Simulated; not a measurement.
Input of a run:

The input input.yaml:

```yaml
crystal:
  lattice:
    - [2.97, 0.0, 0.0]
    - [-1.485, 2.5720954492, 0.0]
    - [0.0, 0.0, 3.07]
  atoms:
    - { symbol: Cr, position: [0.0, 0.0, 0.0] }
    - { symbol: B, position: [0.6666666667, 0.3333333333, 0.5] }
    - { symbol: B, position: [0.3333333333, 0.6666666667, 0.5] }
hamiltonian:
  xc: pbe
  pseudopotentials: { kind: paw }
magnetization:
  spin_polarized: true
  initial_magnetization: 0.0
  spin_locking: { lock_magnetization: hard }
kpoints:
  mp_grid: { grid: [9, 9, 7] }
scf:
  occupations: { method: fermi_dirac, width: 0.05 }
  lower_state_search: "off"
output:
  forces: true
  stress: true
  eigenvalues: true
```

Potentials or basis: built-in PAW.

Run with:

```sh
$ dft run input.yaml --threads 2 --pin off --max-ram 5632MiB --backend cpu --events-out ev --progress --plain --runs-dir out
```

Question: Predict the pressure.

Answer: -8.7 GPa.

Stress tensor (GPa, compression positive):
```
 -6.60   0.00   0.00
  0.00  -6.60   0.00
  0.00   0.00 -13.04
```

Caveat: the total moment is fixed, so each spin has its own Fermi level; the thresholds are loose for stress.

Cost: the PBE single point behind this (3 atoms in its input) took 0.78 s of wall time on 2 threads of Arm Neoverse V2, with a peak memory of 0.28 GiB. The host was shared, and the program was a development build.
